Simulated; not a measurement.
# In2Ni3S2: elastic constants, part 3 of 3

This session takes In2Ni3S2 and sets out to find the equilibrium cell, tighten the relaxation for response calculations and compute the elastic constants.

DFT PBE, scalar-relativistic, plane waves, PAW. The steps go on from the part before.

## 5. Elastic constants, atoms relaxed

input.yaml

```yaml
crystal:
  lattice:
    - [2.7185184318, 1.5695373484, 4.5574572291]
    - [-2.7185184318, 1.5695373484, 4.5574572291]
    - [0.0, -3.1390746968, 4.5574572291]
  atoms:
    - { symbol: In, position: [0.5, 0.5, 0.5] }
    - { symbol: In, position: [0.0, 0.0, 0.0] }
    - { symbol: Ni, position: [0.5, 0.0, 0.0] }
    - { symbol: Ni, position: [0.0, 0.5, 0.0] }
    - { symbol: Ni, position: [0.0, 0.0, 0.5] }
    - { symbol: S, position: [0.7235210185, 0.7235210185, 0.7235210185] }
    - { symbol: S, position: [0.2764789815, 0.2764789815, 0.2764789815] }
basis:
  ecutwfc: 420
kpoints:
  mp_grid: { grid: [9, 9, 9] }
hamiltonian:
  xc: pbe
scf:
  occupations: { method: fermi_dirac, width: 0.15 }
output:
  forces: true
  stress: true
  eigenvalues: true
elastic:
  mode: relaxed_ion
  amplitude: 0.005
  stencil: two_point
```

Started as:

```console
> dft run input.yaml --threads 2 --pin off --max-ram 5120MiB --backend cpu --events-out ev --progress --plain --runs-dir out
```

Output:

```text
Warning: RAYON_NUM_THREADS=2 ignored (pool sized by the plan → 2); use --threads N
band count auto-derived: 59 (N_el = 92.0; filled up to band 46; 56 by the electrons, moments and atoms)
Engine: dft, aarch64-unknown-linux-gnu
Pseudopotentials: kind: paw
Pseudopotential: In, paw, valence charge 13, recommended cutoff 420 eV (normal), In.paw
Pseudopotential: Ni, paw, valence charge 18, recommended cutoff 420 eV (normal), Ni.paw
Pseudopotential: S, paw, valence charge 6, recommended cutoff 420 eV (normal), S.paw
Functional definition: PBE
  parameter kappa = 0.804
  parameter beta = 0.06672455060314922
  exchange = pbe_x(kappa = kappa, mu = beta*pi^2/3)
  correlation = pbe_c(beta = beta)
Crystal: 7 atoms, lattice volume = 116.675 Å³
Basis set: ecut = 420 eV, 2283 PW (Γ), exchange–correlation on 80×80×80 points (8 copies of the dense FFT grid, shifted against one another)
Bands: 59, of which v1, the nominal top of the filled ones, is band 46 counted from 1 (45 counted from 0)
Symmetry: 12 space group operations
Space group: R-3m (ITA 166), of the structure as read, at distance tolerance 4.9e-5 Å
k-points: 85 of 729
Non-local potential: In, projectors of the file, l = 0: 2, l = 1: 2, l = 2: 2, l = 3: 2
Non-local potential: Ni, projectors of the file, l = 0: 3, l = 1: 2, l = 2: 3, l = 3: 1
Non-local potential: S, projectors of the file, l = 0: 2, l = 1: 2, l = 2: 2
PAW form: soft (Blöchl's): semilocal exchange-correlation on the pseudo side does not see the compensation charge
PAW one-centre angular grid: In, 590 points (default); XC on 64 Gauss nodes
PAW one-centre angular grid: Ni, 590 points (default); XC on 64 Gauss nodes
PAW one-centre angular grid: S, 110 points (default); XC on 64 Gauss nodes
Initial density: superposition of atomic densities (neutral atoms: chi_scale 0, normalization atom), corrected by the library's trained network
Initial wavefunctions: pseudopotential atomic-orbital guess
Functional: x = pbe(κ = 0.804, μ = 0.2195149727645171), c = pbe(β = 0.06672455060314922)
SCF iter   1: F=—  HF=-30522.007034 eV  |F-HF|=—  |Δ(HF+E_count)|=         —  Δρ=7.36e-3  dr2=4.05e-2  ethr=1.77e-3  ⟨swp⟩=6.7  Hψ=19821  notcnv=0  defer=79
preconditioner: auto → Kerker (q_TF=auto, 2.622 Å⁻¹)  [metal: Δε(μ)=0.027 eV  Ē_g=11.768 eV  σ=0.150 eV  W_gap=0.05  n_scr=26 (ndim 8)  ℏωp=28.3 eV  f_vac=0.000  D(μ)=3.47/eV (n_scr^D=26)]
SCF iter   2: F=—  HF=-30521.999810 eV  |F-HF|=—  |Δ(HF+E_count)|=   7.22e-3  Δρ=2.99e-3  dr2=1.01e-2  ethr=4.40e-5  ⟨swp⟩=1.4  Hψ=5844  notcnv=0  defer=84
SCF iter   3: F=—  HF=-30521.998261 eV  |F-HF|=—  |Δ(HF+E_count)|=   1.55e-3  Δρ=5.25e-4  dr2=7.02e-4  ethr=1.09e-5  ⟨swp⟩=1.0  Hψ=4820  notcnv=0  defer=84
SCF iter   4: F=—  HF=-30521.998110 eV  |F-HF|=—  |Δ(HF+E_count)|=   1.51e-4  Δρ=1.78e-4  dr2=1.02e-4  ethr=7.63e-7  ⟨swp⟩=2.0  Hψ=8155  notcnv=0  defer=84
SCF iter   5: F=—  HF=-30521.998078 eV  |F-HF|=—  |Δ(HF+E_count)|=   3.16e-5  Δρ=1.71e-4  dr2=2.50e-5  ethr=1.11e-7  ⟨swp⟩=2.0  Hψ=6776  notcnv=0  defer=84
SCF iter   6: F=—  HF=-30521.998086 eV  |F-HF|=—  |Δ(HF+E_count)|=   7.48e-6  Δρ=3.25e-5  dr2=1.37e-6  ethr=2.72e-8  ⟨swp⟩=2.0  Hψ=6139  notcnv=0  defer=84
SCF iter   7: F=—  HF=-30521.998085 eV  |F-HF|=—  |Δ(HF+E_count)|=   1.20e-6  Δρ=1.19e-5  dr2=1.77e-7  ethr=1.49e-9  ⟨swp⟩=2.3  Hψ=7293  notcnv=0  defer=84
SCF iter   8: F=—  HF=-30521.998085 eV  |F-HF|=—  |Δ(HF+E_count)|=  5.89e-10  Δρ=3.24e-6  dr2=2.59e-8  ethr=1.92e-10  ⟨swp⟩=2.1  Hψ=5897  notcnv=0  defer=84
SCF iter   9: F=—  HF=-30521.998085 eV  |F-HF|=—  |Δ(HF+E_count)|=   1.74e-9  Δρ=1.49e-6  dr2=3.59e-9  ethr=2.82e-11  ⟨swp⟩=2.0  Hψ=6866  notcnv=0  defer=84
SCF iter  10: F=—  HF=-30521.998085 eV  |F-HF|=—  |Δ(HF+E_count)|=  1.09e-11  Δρ=4.12e-7  dr2=1.79e-10  ethr=3.90e-12  ⟨swp⟩=2.2  Hψ=7265  notcnv=0  defer=84
SCF iter  11: F=—  HF=-30521.998085 eV  |F-HF|=—  |Δ(HF+E_count)|=  1.82e-11  Δρ=1.43e-7  dr2=2.46e-11  ethr=1.95e-13 (applied; sched 1.00e-12)  ⟨swp⟩=2.0  Hψ=8173  notcnv=0  defer=111
SCF iter  12: F=—  HF=-30521.998085 eV  |F-HF|=—  |Δ(HF+E_count)|=  7.28e-12  Δρ=4.00e-8  dr2=1.80e-12  ethr=2.68e-14 (applied; sched 1.00e-12)  ⟨swp⟩=2.1  Hψ=7346  notcnv=0  defer=197
SCF iter  13: F=—  HF=-30521.998085 eV  |F-HF|=—  |Δ(HF+E_count)|=  3.64e-12  Δρ=1.93e-8  dr2=3.27e-13  ethr=1.95e-15 (applied; sched 1.00e-12)  ⟨swp⟩=2.1  Hψ=7299  notcnv=0  defer=197
SCF iter  14: F=-30521.998085 eV  HF=-30521.998085 eV  |F-HF|=7.28e-12  |Δ(HF+E_count)|=  3.64e-12  Δρ=6.59e-9  dr2=2.77e-14  ethr=1.00e-12  ⟨swp⟩=9.5  Hψ=21598  notcnv=0
SCF 1 converged in 14 iterations: F = -30521.998085 eV  dr2 = 2.77e-14
relax step   1: F+E_penalty+E_count = -30521.99808474 eV  Δ(F+E_penalty+E_count) = +0.000e0 eV  max|allowed force component| = 2.675e-4 eV/Å  Δτ_max = 0.0000 Å  (14 SCF iters, accepted)
[... from here on, the SCF cycles and remarks between the steps are left out ...]
relax step   2: F+E_penalty+E_count = -30521.99808475 eV  Δ(F+E_penalty+E_count) = -3.572e-9 eV  max|allowed force component| = 1.240e-4 eV/Å  Δτ_max = 0.0000 Å  (9 SCF iters, accepted)
relax step   3: F+E_penalty+E_count = -30521.99808475 eV  Δ(F+E_penalty+E_count) = -9.750e-10 eV  max|allowed force component| = 1.825e-8 eV/Å  Δτ_max = 0.0000 Å  (10 SCF iters, accepted)
relax step   1: F+E_penalty+E_count = -30521.99674616 eV  Δ(F+E_penalty+E_count) = +0.000e0 eV  max|allowed force component| = 5.406e-2 eV/Å  Δτ_max = 0.0000 Å  (16 SCF iters, accepted)
relax step   2: F+E_penalty+E_count = -30521.99700462 eV  Δ(F+E_penalty+E_count) = -2.585e-4 eV  max|allowed force component| = 2.631e-3 eV/Å  Δτ_max = 0.0043 Å  (12 SCF iters, accepted)
relax step   3: F+E_penalty+E_count = -30521.99700541 eV  Δ(F+E_penalty+E_count) = -7.833e-7 eV  max|allowed force component| = 1.826e-4 eV/Å  Δτ_max = 0.0003 Å  (9 SCF iters, accepted)
relax step   4: F+E_penalty+E_count = -30521.99700541 eV  Δ(F+E_penalty+E_count) = -1.022e-9 eV  max|allowed force component| = 1.805e-4 eV/Å  Δτ_max = 0.0000 Å  (11 SCF iters, accepted)
relax step   5: F+E_penalty+E_count = -30521.99700541 eV  Δ(F+E_penalty+E_count) = -3.671e-9 eV  max|allowed force component| = 3.010e-7 eV/Å  Δτ_max = 0.0000 Å  (10 SCF iters, accepted)
relax step   1: F+E_penalty+E_count = -30521.99676721 eV  Δ(F+E_penalty+E_count) = +0.000e0 eV  max|allowed force component| = 5.306e-2 eV/Å  Δτ_max = 0.0000 Å  (16 SCF iters, accepted)
relax step   2: F+E_penalty+E_count = -30521.99702449 eV  Δ(F+E_penalty+E_count) = -2.573e-4 eV  max|allowed force component| = 1.452e-3 eV/Å  Δτ_max = 0.0043 Å  (12 SCF iters, accepted)
relax step   3: F+E_penalty+E_count = -30521.99702472 eV  Δ(F+E_penalty+E_count) = -2.348e-7 eV  max|allowed force component| = 9.407e-6 eV/Å  Δτ_max = 0.0001 Å  (8 SCF iters, accepted)
relax step   1: F+E_penalty+E_count = -30521.99648900 eV  Δ(F+E_penalty+E_count) = +0.000e0 eV  max|allowed force component| = 8.613e-2 eV/Å  Δτ_max = 0.0000 Å  (14 SCF iters, accepted)
relax step   2: F+E_penalty+E_count = -30521.99695030 eV  Δ(F+E_penalty+E_count) = -4.613e-4 eV  max|allowed force component| = 1.543e-3 eV/Å  Δτ_max = 0.0055 Å  (11 SCF iters, accepted)
relax step   3: F+E_penalty+E_count = -30521.99695045 eV  Δ(F+E_penalty+E_count) = -1.495e-7 eV  max|allowed force component| = 1.015e-5 eV/Å  Δτ_max = 0.0001 Å  (11 SCF iters, accepted)
relax step   1: F+E_penalty+E_count = -30521.99652645 eV  Δ(F+E_penalty+E_count) = +0.000e0 eV  max|allowed force component| = 8.481e-2 eV/Å  Δτ_max = 0.0000 Å  (14 SCF iters, accepted)
relax step   2: F+E_penalty+E_count = -30521.99699179 eV  Δ(F+E_penalty+E_count) = -4.653e-4 eV  max|allowed force component| = 2.437e-3 eV/Å  Δτ_max = 0.0053 Å  (11 SCF iters, accepted)
relax step   3: F+E_penalty+E_count = -30521.99699217 eV  Δ(F+E_penalty+E_count) = -3.810e-7 eV  max|allowed force component| = 1.688e-5 eV/Å  Δτ_max = 0.0002 Å  (8 SCF iters, accepted)
relax step   1: F+E_penalty+E_count = -30521.99752800 eV  Δ(F+E_penalty+E_count) = +0.000e0 eV  max|allowed force component| = 4.732e-2 eV/Å  Δτ_max = 0.0000 Å  (15 SCF iters, accepted)
relax step   2: F+E_penalty+E_count = -30521.99776621 eV  Δ(F+E_penalty+E_count) = -2.382e-4 eV  max|allowed force component| = 5.292e-3 eV/Å  Δτ_max = 0.0045 Å  (12 SCF iters, accepted)
relax step   3: F+E_penalty+E_count = -30521.99776928 eV  Δ(F+E_penalty+E_count) = -3.069e-6 eV  max|allowed force component| = 3.564e-5 eV/Å  Δτ_max = 0.0006 Å  (10 SCF iters, accepted)
relax step   1: F+E_penalty+E_count = -30521.99753181 eV  Δ(F+E_penalty+E_count) = +0.000e0 eV  max|allowed force component| = 4.651e-2 eV/Å  Δτ_max = 0.0000 Å  (15 SCF iters, accepted)
relax step   2: F+E_penalty+E_count = -30521.99776951 eV  Δ(F+E_penalty+E_count) = -2.377e-4 eV  max|allowed force component| = 1.175e-3 eV/Å  Δτ_max = 0.0050 Å  (12 SCF iters, accepted)
relax step   3: F+E_penalty+E_count = -30521.99776963 eV  Δ(F+E_penalty+E_count) = -1.236e-7 eV  max|allowed force component| = 7.398e-6 eV/Å  Δτ_max = 0.0001 Å  (12 SCF iters, accepted)
iter 1 solved again at ethr=1.00e-12 eV; its pass at ethr=3.10e-3 eV (dr2=7.62e-11 eV) is discarded
SCF iter   1: F=—  HF=-30521.997760 eV  |F-HF|=—  |Δ(HF+E_count)|=         —  Δρ=2.83e-7  dr2=6.99e-11  ethr=1.00e-12  ⟨swp⟩=2.0  Hψ=49005  notcnv=0
SCF iter   2: F=—  HF=-30521.997770 eV  |F-HF|=—  |Δ(HF+E_count)|=   9.80e-6  Δρ=1.25e-7  dr2=1.15e-11  ethr=7.60e-14 (applied; sched 1.00e-12)  ⟨swp⟩=3.0  Hψ=21742  notcnv=0
SCF iter   3: F=—  HF=-30521.997770 eV  |F-HF|=—  |Δ(HF+E_count)|=  1.09e-11  Δρ=8.50e-8  dr2=5.54e-12  ethr=1.25e-14 (applied; sched 1.00e-12)  ⟨swp⟩=1.0  Hψ=12095  notcnv=0
SCF iter   4: F=—  HF=-30521.997770 eV  |F-HF|=—  |Δ(HF+E_count)|=  1.09e-11  Δρ=4.38e-8  dr2=1.64e-12  ethr=6.02e-15 (applied; sched 1.00e-12)  ⟨swp⟩=1.0  Hψ=12095  notcnv=0
SCF iter   5: F=—  HF=-30521.997770 eV  |F-HF|=—  |Δ(HF+E_count)|=  3.64e-12  Δρ=3.73e-8  dr2=1.20e-12  ethr=1.78e-15 (applied; sched 1.00e-12)  ⟨swp⟩=1.0  Hψ=12095  notcnv=0
SCF iter   6: F=—  HF=-30521.997770 eV  |F-HF|=—  |Δ(HF+E_count)|=    0.00e0  Δρ=2.86e-8  dr2=7.13e-13  ethr=1.31e-15 (applied; sched 1.00e-12)  ⟨swp⟩=1.0  Hψ=12095  notcnv=0
SCF iter   7: F=—  HF=-30521.997770 eV  |F-HF|=—  |Δ(HF+E_count)|=    0.00e0  Δρ=2.25e-8  dr2=4.44e-13  ethr=7.75e-16 (applied; sched 1.00e-12)  ⟨swp⟩=1.0  Hψ=12095  notcnv=0
SCF iter   8: F=—  HF=-30521.997770 eV  |F-HF|=—  |Δ(HF+E_count)|=  7.28e-12  Δρ=1.72e-8  dr2=2.60e-13  ethr=4.83e-16 (applied; sched 1.00e-12)  ⟨swp⟩=1.0  Hψ=12095  notcnv=0
iter 9 did not close the SCF: its close was put off for the readings that it lacked (scf_convergence_deferred on its scf_iter line)
SCF iter   9: F=-30521.997770 eV  HF=-30521.997770 eV  |F-HF|=7.28e-12  |Δ(HF+E_count)|=  3.64e-12  Δρ=9.77e-9  dr2=8.44e-14  ethr=2.83e-16 (applied; sched 1.00e-12)  ⟨swp⟩=1.0  Hψ=12095  notcnv=0
iter 10 did not close the SCF: its close was put off for the readings that it lacked (scf_convergence_deferred on its scf_iter line)
SCF iter  10: F=-30521.997770 eV  HF=-30521.997770 eV  |F-HF|=7.28e-12  |Δ(HF+E_count)|=  7.28e-12  Δρ=3.00e-10  dr2=1.06e-16  ethr=1.09e-16 (applied; sched 1.00e-12)  ⟨swp⟩=2.0  Hψ=15476  notcnv=0
iter 11 did not close the SCF: its close was put off for the readings that it lacked (scf_convergence_deferred on its scf_iter line)
SCF iter  11: F=-30521.997770 eV  HF=-30521.997770 eV  |F-HF|=0.00e0  |Δ(HF+E_count)|=  3.64e-12  Δρ=1.89e-10  dr2=4.60e-17  ethr=1.09e-16 (applied; sched 1.00e-12)  ⟨swp⟩=1.0  Hψ=12095  notcnv=0
iter 12 did not close the SCF: its close was put off for the readings that it lacked (scf_convergence_deferred on its scf_iter line)
SCF iter  12: F=-30521.997770 eV  HF=-30521.997770 eV  |F-HF|=1.09e-11  |Δ(HF+E_count)|=  1.09e-11  Δρ=3.81e-11  dr2=2.14e-18  ethr=1.09e-16 (applied; sched 1.00e-12)  ⟨swp⟩=1.0  Hψ=12095  notcnv=0
SCF iter  13: F=-30521.997770 eV  HF=-30521.997770 eV  |F-HF|=7.28e-12  |Δ(HF+E_count)|=  1.46e-11  Δρ=1.28e-11  dr2=2.36e-19  ethr=1.00e-12  ⟨swp⟩=1.0  Hψ=25017  notcnv=0
SCF 30 converged in 13 iterations: F = -30521.997770 eV  dr2 = 2.36e-19
SCF converged after 14 iterations
Free energy (F): -30521.998085 eV
Harris-Foulkes:  -30521.998085 eV  (|F-HF|=3.64e-12)
Internal energy: -30521.745093 eV  (E = F + TS)
E sigma→0 (E₀):  -30521.871589 eV
Entropy (-TS):   -0.252992 eV (-36.142 meV/atom)
Fermi energy:    12.178937 eV
--- Per-component energies (eV) ---
  E_band       = -1123.070271
  E_kinetic    = 1552.709359
  E_local      = -17012.279324  (includes V_loc(G=0)·N_el)
  E_nonlocal   = 2708.433143
  E_hartree    = 7270.357224
  E_xc         = -880.266471
  E_vxc        = -702.953160  (∫ρ·V_xc dr)
  E_paw        = -14408.789802  (= ΣΔE_a)
  E_vpaw       = -2209.696327  (= ΣTr[D̂ρ^β])
  E_aug_tail   = 0.001589  (compensation charges beyond the density's cutoff)
  E_ewald      = -9751.910811
  E_smearing   = -0.252992  (= −TS)
  E_closure    = -0.000000  (closes the sum)
  Σ components = -30521.998085   (vs F -30521.998085, Δ=0.00e0)
--- Forces (eV/Å), atoms counted from 1 ---
  atom   1  In     0.00000000     0.00000000     0.00000000
  atom   2  In    -0.00000000     0.00000000    -0.00000000
  atom   3  Ni    -0.00000000     0.00000000    -0.00000000
  atom   4  Ni    -0.00000000     0.00000000    -0.00000000
  atom   5  Ni    -0.00000000    -0.00000000    -0.00000000
  atom   6  S      0.00000000     0.00000000     0.00000002
  atom   7  S      0.00000000    -0.00000000    -0.00000002
  max |Σ_I F_I| component: 9.25e-18 eV/Å
--- Stress (GPa, compression-positive) ---
       -0.002431       0.000000      -0.000000
        0.000000      -0.002431      -0.000000
        0.000000      -0.000000      -0.000178
  P = ⅓ Tr σ = -0.0017 GPa (-0.017 kbar)
--- Band table (eV; the first three rows and the last of 85) ---
  k-point 0: bands = ["-91.1032", "-91.0982", "-91.0982", "-51.8694", "-51.8384", "-51.8384", "-51.3724", "-51.3581", "-51.3581", "-51.3357", "-51.3357", "-51.3292", "-2.4933", "-2.4152", "-2.4152", "-2.4017", "-2.4017", "-2.3332", "-2.3035", "-2.2699", "-2.2699", "-2.2177", "-2.2177", "-0.9677", "5.3393", "6.3404", "6.5425", "6.5425", "7.6005", "8.1332", "8.5804", "8.5804", "9.5263", "9.5263", "9.9507", "10.1841", "10.1841", "10.3866", "10.4614", "10.4614", "10.7280", "10.7280", "10.7282", "10.9264", "10.9264", "11.4916", "11.9254", "11.9254", "12.6349", "12.6485", "15.9581", "15.9581", "16.9469", "16.9469", "17.3001", "20.6238", "22.3946", "22.3946", "22.7179"]
[... 3 lines left out ...]
--- Elastic constants: 3 strain directions × 2 members + reference (group order 12) ---
  dense FFT box of the reference and of every strained cell: 40×40×40
  strains applied: 11, 33, 23; error gains: componentwise 1.00 (the most a stress slope's error grows in a printed constant), spectral 1.41 (1 for all six strains in a standard setting)
  reference relaxed by the batch: 3 steps; max|allowed force component| 2.68e-4 eV/Å at the deck's positions, 1.83e-8 at the last accepted step, 1.72e-8 by the solve of record
  largest displacement 1.7e-5 Å; the constants are those of the deck's cell at these positions:
  atoms:
    - { symbol: In, position: [0.5, 0.5, 0.5] }
    - { symbol: In, position: [1.770061691096609e-23, 1.770061691096422e-23, 1.77006169109663e-23] }
    - { symbol: Ni, position: [0.5, -2.7755575615628914e-17, 0.0] }
    - { symbol: Ni, position: [-2.7755575615628914e-17, 0.5, 0.0] }
    - { symbol: Ni, position: [0.0, 0.0, 0.5] }
    - { symbol: S, position: [0.7235197765749757, 0.7235197765749757, 0.7235197765749757] }
    - { symbol: S, position: [0.2764802234250243, 0.2764802234250243, 0.2764802234250243] }
  C = ∂σ_k/∂η_j (tension-positive GPa; Voigt order 11 22 33 23 13 12):
       116.946     55.705     42.736     -8.173      0.000      0.000
        55.705    116.946     42.736      8.173      0.000      0.000
        42.735     42.735    121.964      0.000      0.000      0.000
        -8.173      8.173     -0.000     34.352      0.000      0.000
         0.000     -0.000      0.000      0.000     34.352     -8.173
        -0.000      0.000     -0.000     -0.000     -8.173     30.620
  reference stress σ⁰ (GPa):      0.002      0.002      0.000      0.000      0.000     -0.000
  C* (energy form; C + prestress term) asymmetry max|C*_kj − C*_jk| = 3.429e-3 GPa — a small one proves nothing (zero by symmetry where the batch's group is 432, −43m or m−3m); a large one is finite-difference/SCF noise where every solve meets its electron count
  moduli (Voigt/Reuss/Hill, GPa): K = 70.91/70.85/70.88   G = 34.18/31.98/33.08   E = 85.87   ν = 0.298
  mechanically stable: yes (min eigenvalue of sym C = 24.10 GPa)
  strain η (Voigt 11):  stress-route row diagonal C_11 = 116.95 GPa, energy-path curvature d²(F+E_count+ΔE)/dδ²/Ω₀ = 116.90 GPa
         δ    σ_11 (GPa)             F (eV)   n_scf  n_hpsi   n_pw
    -5.000e-3      -0.5979      -30521.9970054      13  224141   2287   relax 5 steps, max|allowed force component| 3.01e-7 eV/Å
     5.000e-3       0.5715      -30521.9970247      12  209437   2312   relax 3 steps, max|allowed force component| 9.41e-6 eV/Å
  strain η (Voigt 33):  stress-route row diagonal C_33 = 121.96 GPa, energy-path curvature d²(F+E_count+ΔE)/dδ²/Ω₀ = 121.91 GPa
         δ    σ_33 (GPa)             F (eV)   n_scf  n_hpsi   n_pw
    -5.000e-3      -0.6270      -30521.9969505      13   93057   2282   relax 3 steps, max|allowed force component| 1.01e-5 eV/Å
     5.000e-3       0.5927      -30521.9969922      12   86914   2313   relax 3 steps, max|allowed force component| 1.69e-5 eV/Å
  strain η (Voigt 23):  stress-route row diagonal C_44 = 34.35 GPa, energy-path curvature d²(F+E_count+ΔE)/dδ²/Ω₀ = 34.33 GPa
         δ    σ_23 (GPa)             F (eV)   n_scf  n_hpsi   n_pw
    -5.000e-3      -0.1721      -30521.9977693      12  209586   2297   relax 3 steps, max|allowed force component| 3.56e-5 eV/Å
     5.000e-3       0.1715      -30521.9977696      13  225027   2299   relax 3 steps, max|allowed force component| 7.40e-6 eV/Å
```

Run time: 19 min. Hardware: 2 threads of Arm Neoverse V1, shared host; peak memory 1.3 GiB.

What follows for a polycrystal (Hill averages; density 6.687 g/cm³):

| quantity | value |
| --- | --- |
| bulk modulus B | 70.9 GPa |
| shear modulus G | 33.1 GPa |
| B/G | 2.14 |
| universal anisotropy index | 0.34 |
| sound speeds v_l, v_t | 4147, 2224 m/s |
| Debye temperature Θ | 289 K |

Young's modulus by Cartesian direction:

| direction | E (GPa) |
| --- | --- |
| (1, 0, 0) | 82 |
| (0, 1, 0) | 82 |
| (0, 0, 1) | 101 |
| (1, 1, 0) | 82 |
| (1, 0, 1) | 83 |
| (0, 1, 1) | 100 |
| (1, 1, 1) | 70 |

## 6. Outcome

The summary covers parts 1 to 3. Changes of volume or cell count from the first structure of part 1.

| quantity | value |
| --- | --- |
| relaxed cell (conventional) | a = 5.437 Å, b = 5.437 Å, c = 13.672 Å, α = 90.00°, β = 90.00°, γ = 120.00° |
| space group (0.01 Å) | R-3m (No. 166) |
| volume | 16.67 Å³/atom |
| formation energy (elements from runs with the same settings, not shown) | -0.41 eV/atom |
| C11, C12, C44 (relaxed-ion) | 117, 56, 34 GPa |
| C33, C13, C66 (relaxed-ion) | 122, 43, 31 GPa |
| B, G, E (Hill) (relaxed-ion) | 71, 33, 86 GPa |
| Poisson ratio (relaxed-ion) | 0.30 |
| Debye temperature | 289 K |

The cell grew by 3.7 % in volume on relaxing. A measured lattice constant a of In2Ni3S2 is 5.37 Å (300 K; “Quantum Linear Magnetoresistance and Fermi Liquid Behavior in Kagome Metal Ni3In2S2”, 2024, arxiv:2402.10096); the calculated 5.437 Å misses it by +1.2 %. Against the measured lattice constant c of In2Ni3S2, 13.53 Å (300 K; “Quantum Linear Magnetoresistance and Fermi Liquid Behavior in Kagome Metal Ni3In2S2”, 2024, arxiv:2402.10096), the calculated 13.672 Å is off by +1.1 %. 2 values of this kind are on record (13.53 to 13.56 Å); this one was drawn at random. That is the cell relaxed with PBE, without thermal expansion or zero-point motion. It is stable against strain: the least eigenvalue of C is 24 GPa. By Pugh's rule of thumb B/G = 2.14 (over 1.75) points to a ductile solid; Young's modulus ranges from about 66 to 103 GPa with direction. Spin polarisation is off in the runs that give these values; a magnetic solution could lie lower.
